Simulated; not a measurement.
The system is TlCl.

```
CELL_PARAMETERS angstrom
3.83400 0.00000 0.00000
0.00000 3.83400 0.00000
0.00000 0.00000 3.83400
ATOMIC_POSITIONS crystal
Tl 0.00000 0.00000 0.00000
Cl 0.50000 0.50000 0.50000
```

Program: an electronic-structure code. Alike in all runs: potentials or basis built-in PAW; cell as given.

Q: Order these runs on this cell by their band gap on the k mesh, lowest first.
A. level LDA; spin off; k mesh 7 × 7 × 7; cutoff (eV) 420; smearing gaussian 0.1 eV
B. level r2SCAN; spin non-collinear, ferromagnetic start, SOC; k mesh 5 × 5 × 5; cutoff (eV) 500; smearing gaussian 0.05 eV
C. level PBE; spin off; k mesh 7 × 7 × 7; cutoff (eV) 420; smearing gaussian 0.028 eV

A: A (2.35 eV), C (2.54 eV), B (2.89 eV).

Caveats: odd divisions of the mesh miss points on the zone boundary, where band edges often lie, so the gap on the mesh can be too wide; spin-orbit coupling is left out, which as a rule narrows the gap of such compounds by several tenths of an eV (some runs); the starting moments weren't kept (some runs).

A k mesh can miss the band edges.

Cost: 3 timed runs behind this (inputs of 2 atoms) needed 1.7 to 35 s of wall time each, on 2 threads of Intel Xeon at 2.5 GHz (Skylake/Cascade Lake). For example: PBE single point, 1.7 s; LDA single point, 2 s. Each time covers all that its run computed. The hosts were shared, and the program was a development build.
